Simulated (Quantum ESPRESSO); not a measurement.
# TiSeS (P3m1) in Quantum ESPRESSO: equation of state

Aim: energy against volume of TiSeS in PBEsol, for its equilibrium volume and stiffness.

Everything below comes from runs of Quantum ESPRESSO 7.5. Logs are shortened: lines on timing, memory, paths and dates and some standing lists are left out, and cuts for length are marked.

**1. The structure**

The structure is trigonal, space group P3m1 (No. 156). Conventional cell: a = 3.488 Å, b = 3.488 Å, c = 6.182 Å, α = 90.00°, β = 90.00°, γ = 120.00°. Se (site symmetry 3m) is surrounded by 3 Ti at 2.57 Å. Ti (site symmetry 3m) is surrounded by 3 S at 2.41 Å and 3 Se at 2.57 Å. S (site symmetry 3m) has 3 Ti at 2.41 Å as nearest neighbours.

The cell comes from a database or a generator and needn't be the stable form of this composition.

**2. Single point, PBEsol, 20.41 Å³/atom**

Contents of pw.in:

```
&CONTROL
  calculation = 'scf'
  prefix = 'pwscf'
  outdir = './tmp'
  pseudo_dir = './pseudo'
  tprnfor = .true.
  tstress = .true.
  disk_io = 'nowf'
/
&SYSTEM
  ibrav = 0
  nat = 3
  ntyp = 3
  ecutwfc = 45
  ecutrho = 360
  nbnd = 19
  occupations = 'smearing'
  smearing = 'fd'
  degauss = 0.00367493
/
&ELECTRONS
  conv_thr = 6d-10
  electron_maxstep = 120
  mixing_beta = 0.5
/
ATOMIC_SPECIES
Se    78.9710 se_pbesol_v1.uspp.F.UPF
Ti    47.8670 ti_pbesol_v1.4.uspp.F.UPF
S     32.0600 s_pbesol_v1.4.uspp.F.UPF
CELL_PARAMETERS angstrom
   3.4170588570    0.0000000000    0.0000000000
  -1.7085294284    2.9592597763    0.0000000000
   0.0000000000    0.0000000000    6.0556972431
ATOMIC_POSITIONS crystal
Se     0.6666666667    0.3333333333    0.2432106800
Ti     0.3333333333    0.6666666667    0.9859768000
S      0.0000000000    0.0000000000    0.7708135100
K_POINTS automatic
9 9 5 0 0 0
```

Potentials or basis: GBRV 1.5 PBEsol.

The run is started by

```bash
$ OMP_NUM_THREADS=1 mpirun -n 2 pw.x -nk 2 -in pw.in > pw.out
```

pw.out:

```text
This program is part of the open-source Quantum ESPRESSO suite
     for quantum simulation of materials; please cite
[... 6 lines left out ...]
     using ibrav=0 with symmetry is DISCOURAGED, use correct ibrav instead

     K-points division:     npool     =       2
     Subspace diagonalization in iterative solution of the eigenvalue problem:
     a serial algorithm will be used

     G-vector sticks info
     --------------------
     sticks:   dense  smooth     PW     G-vecs:    dense   smooth      PW
     Sum        1039     511    163                47763    16831    2877

     Using Slab Decomposition

     bravais-lattice index     =            0
     lattice parameter (alat)  =       6.4573  a.u.
     unit-cell volume          =     413.2342 (a.u.)^3
     number of atoms/cell      =            3
     number of atomic types    =            3
     number of electrons       =        24.00
     number of Kohn-Sham states=           19
     kinetic-energy cutoff     =      45.0000  Ry
     charge density cutoff     =     360.0000  Ry
     scf convergence threshold =      6.0E-10
     mixing beta               =       0.5000
     number of iterations used =            8  plain     mixing
     Exchange-correlation= SLA  PW   PSX  PSC
                           (   1   4  10   8   0   0   0)

     celldm(1)=   6.457305  celldm(2)=   0.000000  celldm(3)=   0.000000
     celldm(4)=   0.000000  celldm(5)=   0.000000  celldm(6)=   0.000000

     crystal axes: (cart. coord. in units of alat)
               a(1) = (   1.000000   0.000000   0.000000 )
               a(2) = (  -0.500000   0.866025   0.000000 )
               a(3) = (   0.000000   0.000000   1.772196 )

     reciprocal axes: (cart. coord. in units 2 pi/alat)
               b(1) = (  1.000000  0.577350 -0.000000 )
               b(2) = (  0.000000  1.154701  0.000000 )
               b(3) = (  0.000000 -0.000000  0.564272 )

     PseudoPot. # 1 for Se read from file:
     se_pbesol_v1.uspp.F.UPF
     Pseudo is Ultrasoft + core correction, Zval =  6.0
     Generated by new atomic code, or converted to UPF format
     Using radial grid of  877 points,  6 beta functions with:
                l(1) =   0
                l(2) =   0
                l(3) =   1
                l(4) =   1
                l(5) =   2
                l(6) =   2
     Q(r) pseudized with  8 coefficients,  rinner =    1.300   1.300   1.300
                                                       1.300   1.300

     PseudoPot. # 2 for Ti read from file:
     ti_pbesol_v1.4.uspp.F.UPF
     Pseudo is Ultrasoft + core correction, Zval = 12.0
     Generated by new atomic code, or converted to UPF format
     Using radial grid of  851 points,  6 beta functions with:
                l(1) =   0
                l(2) =   0
                l(3) =   1
                l(4) =   1
                l(5) =   2
                l(6) =   2
     Q(r) pseudized with  6 coefficients,  rinner =    1.000   1.000   1.000
                                                       1.000   1.000

     PseudoPot. # 3 for S  read from file:
     s_pbesol_v1.4.uspp.F.UPF
     Pseudo is Ultrasoft + core correction, Zval =  6.0
     Generated by new atomic code, or converted to UPF format
     Using radial grid of  907 points,  6 beta functions with:
                l(1) =   0
                l(2) =   0
                l(3) =   1
                l(4) =   1
                l(5) =   2
                l(6) =   2
     Q(r) pseudized with  8 coefficients,  rinner =    1.300   1.300   1.300
                                                       1.300   1.300

     atomic species   valence    mass     pseudopotential
     Se                6.00    78.97100     Se( 1.00)
     Ti               12.00    47.86700     Ti( 1.00)
     S                 6.00    32.06000     S ( 1.00)

      6 Sym. Ops. (no inversion) found

   Cartesian axes

     site n.     atom                  positions (alat units)
         1        Se     tau(   1) = (   0.5000000   0.2886751   0.4310169  )
         2        Ti     tau(   2) = (  -0.0000000   0.5773503   1.7473439  )
         3        S      tau(   3) = (   0.0000000   0.0000000   1.3660324  )

     number of k points=    50  Fermi-Dirac smearing, width (Ry)=  0.0037
                       cart. coord. in units 2pi/alat
        k(    1) = (   0.0000000   0.0000000   0.0000000), wk =   0.0049383
        k(    2) = (   0.0000000   0.0000000   0.1128543), wk =   0.0098765
        k(    3) = (   0.0000000   0.0000000   0.2257087), wk =   0.0098765
        k(    4) = (   0.0000000   0.1283001   0.0000000), wk =   0.0296296
        k(    5) = (   0.0000000   0.1283001   0.1128543), wk =   0.0296296
        k(    6) = (   0.0000000   0.1283001   0.2257087), wk =   0.0296296
[... 42 lines left out ...]
        k(   49) = (  -0.2222222  -0.5132002   0.1128543), wk =   0.0592593
        k(   50) = (  -0.2222222  -0.5132002   0.2257087), wk =   0.0592593

     Dense  grid:    47763 G-vectors     FFT dimensions: (  40,  40,  72)

     Smooth grid:    16831 G-vectors     FFT dimensions: (  27,  27,  50)

     Check: negative core charge=   -0.000005

     Initial potential from superposition of free atoms

     starting charge      22.9999, renormalised to      24.0000

     negative rho (up, down):  1.376E-03 0.000E+00
     Starting wfcs are   18 randomized atomic wfcs +    1 random wfcs

     Self-consistent Calculation

     iteration #  1     ecut=    45.00 Ry     beta= 0.50
     Davidson diagonalization with overlap
     ethr =  1.00E-02,  avg # of iterations =  4.9

     Threshold (ethr) on eigenvalues was too large:
     Diagonalizing with lowered threshold

     Davidson diagonalization with overlap
     ethr =  9.95E-04,  avg # of iterations =  1.3

     negative rho (up, down):  1.216E-03 0.000E+00

     total energy              =    -186.64564748 Ry
     estimated scf accuracy    <       0.26795694 Ry

     iteration #  2     ecut=    45.00 Ry     beta= 0.50
     Davidson diagonalization with overlap
     ethr =  1.12E-03,  avg # of iterations =  2.2
[... 87 lines left out ...]
     iteration # 12     ecut=    45.00 Ry     beta= 0.50
     Davidson diagonalization with overlap
     ethr =  3.35E-12,  avg # of iterations =  2.7

     negative rho (up, down):  9.954E-04 0.000E+00

     End of self-consistent calculation

          k = 0.0000 0.0000 0.0000 (  2065 PWs)   bands (ev):

   -49.4804 -25.8451 -25.8049 -25.8049  -6.3483  -4.8023   2.3085   4.8487
     4.8487   7.3275   8.1830   8.1830   8.2140   8.2140   8.7118  11.5839
    11.5839  13.6005  14.1188

          k = 0.0000 0.0000 0.1129 (  2077 PWs)   bands (ev):

   -49.4804 -25.8451 -25.8049 -25.8049  -6.2855  -4.9147   2.6095   4.8555
     4.8555   6.6244   8.1580   8.1580   8.1999   8.1999   8.9855  11.6502
    11.6502  13.6832  14.6383
[... 283 lines left out ...]
          k =-0.2222-0.5132 0.2257 (  2108 PWs)   bands (ev):

   -49.4667 -25.9224 -25.8698 -25.8137  -4.5305  -4.4284   2.7866   3.2309
     4.2779   4.7959   5.4183   5.6705   8.6621   9.1963   9.4433  10.8772
    11.8386  14.3860  15.4551

     the Fermi energy is     7.7602 ev

!    total energy              =    -186.73389145 Ry
     estimated scf accuracy    <          2.8E-11 Ry
     smearing contrib. (-TS)   =      -0.00031597 Ry
     internal energy E=F+TS    =    -186.73357548 Ry

     The total energy is F=E-TS. E is the sum of the following terms:
     one-electron contribution =     -88.53862813 Ry
     hartree contribution      =      52.34463284 Ry
     xc contribution           =     -55.72762092 Ry
     ewald contribution        =     -94.81195927 Ry

     convergence has been achieved in  12 iterations

     negative rho (up, down):  9.954E-04 0.000E+00

     Forces acting on atoms (cartesian axes, Ry/au):

     atom    1 type  1   force =     0.00000000    0.00000000    0.02943177
     atom    2 type  2   force =     0.00000000    0.00000000   -0.00660265
     atom    3 type  3   force =     0.00000000    0.00000000   -0.02282912

     Total force =     0.037828     Total SCF correction =     0.000005

     Computing stress (Cartesian axis) and pressure

     negative rho (up, down):  9.954E-04 0.000E+00
          total   stress  (Ry/bohr**3)                   (kbar)     P=       27.32
   0.00013513  -0.00000000  -0.00000000           19.88       -0.00       -0.00
  -0.00000000   0.00013513  -0.00000000           -0.00       19.88       -0.00
   0.00000000   0.00000000   0.00028685            0.00        0.00       42.20

=------------------------------------------------------------------------------=
   JOB DONE.
=------------------------------------------------------------------------------=
```

Run time: 38 s. Hardware: 2 MPI ranks of Intel Xeon Platinum 8259CL at 2.50GHz (Skylake/Cascade Lake), shared host; peak memory 0.32 GiB.

What came out:

```
Free energy            : -2540.6440 eV
Pressure               : 2.7 GPa
Largest force          : 0.757 eV/Å
Band gap on the k mesh : none (metal or under the smearing width)
```

Caveat: this functional lacks dispersion, which binds the layers, so the pressure and a relaxed spacing across them are unreliable.

**3. Single point, PBEsol, 20.85 Å³/atom**

Changes to pw.in since step 2:

```diff
@@ -30,5 +30,5 @@
 CELL_PARAMETERS angstrom
-   3.4170588570    0.0000000000    0.0000000000
-  -1.7085294284    2.9592597763    0.0000000000
-   0.0000000000    0.0000000000    6.0556972431
+   3.4411234446    0.0000000000    0.0000000000
+  -1.7205617223    2.9801003205    0.0000000000
+   0.0000000000    0.0000000000    6.0983444034
 ATOMIC_POSITIONS crystal
```

Potentials or basis: GBRV 1.5 PBEsol.

The run is started by

```bash
$ OMP_NUM_THREADS=1 mpirun -n 2 pw.x -nk 2 -in pw.in > pw.out
```

It took 36 s on 2 MPI ranks of Intel Xeon Platinum 8259CL at 2.50GHz (Skylake/Cascade Lake), shared host; peak memory 0.32 GiB.

The run converged. Its results:

| Quantity | Value |
| --- | --- |
| Free energy | -2540.6579 eV |
| Pressure | 0.7 GPa |
| Largest force | 0.499 eV/Å |
| Band gap on the k mesh | none (metal or under the smearing width) |

Caveat: this functional lacks dispersion, which binds the layers, so the pressure and a relaxed spacing across them are unreliable.

**4. Single point, PBEsol, 21.28 Å³/atom**

Changes to pw.in since step 3:

```diff
@@ -30,5 +30,5 @@
 CELL_PARAMETERS angstrom
-   3.4411234446    0.0000000000    0.0000000000
-  -1.7205617223    2.9801003205    0.0000000000
-   0.0000000000    0.0000000000    6.0983444034
+   3.4648560804    0.0000000000    0.0000000000
+  -1.7324280401    3.0006533860    0.0000000000
+   0.0000000000    0.0000000000    6.1404032801
 ATOMIC_POSITIONS crystal
```

The run is started by

```bash
$ OMP_NUM_THREADS=1 mpirun -n 2 pw.x -nk 2 -in pw.in > pw.out
```

It took 36 s on 2 MPI ranks of Intel Xeon Platinum 8259CL at 2.50GHz (Skylake/Cascade Lake), shared host; peak memory 0.32 GiB.

It converged, with:

```yaml
Free_energy: -2540.6561 eV
Pressure: -1.1 GPa
Largest_force: 0.260 eV/Å
Band_gap_on_the_k_mesh: none (metal or under the smearing width)
```

Caveat: this functional lacks dispersion, which binds the layers, so the pressure and a relaxed spacing across them are unreliable.

**5. Single point, PBEsol, 21.71 Å³/atom**

Changes to pw.in since step 4:

```diff
@@ -30,5 +30,5 @@
 CELL_PARAMETERS angstrom
-   3.4648560804    0.0000000000    0.0000000000
-  -1.7324280401    3.0006533860    0.0000000000
-   0.0000000000    0.0000000000    6.1404032801
+   3.4882679803    0.0000000000    0.0000000000
+  -1.7441339901    3.0209286861    0.0000000000
+   0.0000000000    0.0000000000    6.1818937500
 ATOMIC_POSITIONS crystal
```

The run is started by

```bash
$ OMP_NUM_THREADS=1 mpirun -n 2 pw.x -nk 2 -in pw.in > pw.out
```

Run time: 35 s. Hardware: 2 MPI ranks of Intel Xeon Platinum 8259CL at 2.50GHz (Skylake/Cascade Lake), shared host; peak memory 0.32 GiB.

Results (log left out):

```yaml
Free_energy: -2540.6401 eV
Pressure: -2.8 GPa
Largest_force: 0.160 eV/Å
Band_gap_on_the_k_mesh: none (metal or under the smearing width)
```

Caveat: this functional lacks dispersion, which binds the layers, so the pressure and a relaxed spacing across them are unreliable.

**6. Single point, PBEsol, 22.15 Å³/atom**

Changes to pw.in since step 5:

```diff
@@ -30,5 +30,5 @@
 CELL_PARAMETERS angstrom
-   3.4882679803    0.0000000000    0.0000000000
-  -1.7441339901    3.0209286861    0.0000000000
-   0.0000000000    0.0000000000    6.1818937500
+   3.5113697660    0.0000000000    0.0000000000
+  -1.7556848830    3.0409354194    0.0000000000
+   0.0000000000    0.0000000000    6.2228346368
 ATOMIC_POSITIONS crystal
```

Potentials or basis: GBRV 1.5 PBEsol.

The run is started by

```bash
$ OMP_NUM_THREADS=1 mpirun -n 2 pw.x -nk 2 -in pw.in > pw.out
```

It took 36 s on 2 MPI ranks of Intel Xeon Platinum 8259CL at 2.50GHz (Skylake/Cascade Lake), shared host; peak memory 0.34 GiB.

The run converged. Its results:

```yaml
Free_energy: -2540.6113 eV
Pressure: -4.3 GPa
Largest_force: 0.326 eV/Å
Band_gap_on_the_k_mesh: none (metal or under the smearing width)
```

Caveat: this functional lacks dispersion, which binds the layers, so the pressure and a relaxed spacing across them are unreliable.

**7. Single point, PBEsol, 22.58 Å³/atom**

Changes to pw.in since step 6:

```diff
@@ -30,5 +30,5 @@
 CELL_PARAMETERS angstrom
-   3.5113697660    0.0000000000    0.0000000000
-  -1.7556848830    3.0409354194    0.0000000000
-   0.0000000000    0.0000000000    6.2228346368
+   3.5341715073    0.0000000000    0.0000000000
+  -1.7670857536    3.0606823066    0.0000000000
+   0.0000000000    0.0000000000    6.2632437862
 ATOMIC_POSITIONS crystal
```

The run is started by

```bash
$ OMP_NUM_THREADS=1 mpirun -n 2 pw.x -nk 2 -in pw.in > pw.out
```

Run time: 36 s. Hardware: 2 MPI ranks of Intel Xeon Platinum 8259CL at 2.50GHz (Skylake/Cascade Lake), shared host; peak memory 0.34 GiB.

Results (log left out):

```yaml
Free_energy: -2540.5711 eV
Pressure: -5.6 GPa
Largest_force: 0.517 eV/Å
Band_gap_on_the_k_mesh: none (metal or under the smearing width)
```

Caveat: this functional lacks dispersion, which binds the layers, so the pressure and a relaxed spacing across them are unreliable.

**8. Single point, PBEsol, 23.02 Å³/atom**

Changes to pw.in since step 7:

```diff
@@ -30,5 +30,5 @@
 CELL_PARAMETERS angstrom
-   3.5341715073    0.0000000000    0.0000000000
-  -1.7670857536    3.0606823066    0.0000000000
-   0.0000000000    0.0000000000    6.2632437862
+   3.5566827608    0.0000000000    0.0000000000
+  -1.7783413803    3.0801776240    0.0000000000
+   0.0000000000    0.0000000000    6.3031381344
 ATOMIC_POSITIONS crystal
```

The run is started by

```bash
$ OMP_NUM_THREADS=1 mpirun -n 2 pw.x -nk 2 -in pw.in > pw.out
```

It took 36 s on 2 MPI ranks of Intel Xeon Platinum 8259CL at 2.50GHz (Skylake/Cascade Lake), shared host; peak memory 0.34 GiB.

Results (log left out):

```yaml
Free_energy: -2540.5206 eV
Pressure: -6.8 GPa
Largest_force: 0.694 eV/Å
Band_gap_on_the_k_mesh: none (metal or under the smearing width)
```

Caveat: this functional lacks dispersion, which binds the layers, so the pressure and a relaxed spacing across them are unreliable.

**9. Equation of state, PBEsol**

Potentials or basis: GBRV 1.5 PBEsol.

This step only gathers the single runs of the series.

Results:

| Quantity | Value |
| --- | --- |
| Equilibrium volume | 21.01 Å³/atom |
| Bulk modulus at fixed shape and positions | 90 GPa |
| Pressure derivative of the bulk modulus | 4.1 |

Energy against volume, from the lowest point:
```
volume (Å³/atom)  energy (meV/atom)
          20.412               4.63
          20.846               0.00
          21.280               0.61
          21.715               5.95
          22.149              15.53
          22.583              28.93
          23.017              45.78
```

Caveat: the cell was scaled at fixed shape and fractional positions, which overstates the stiffness of a crystal with free parameters, most of all of layers and chains; this functional lacks dispersion, which binds the layers, so the pressure and a relaxed spacing across them are unreliable.
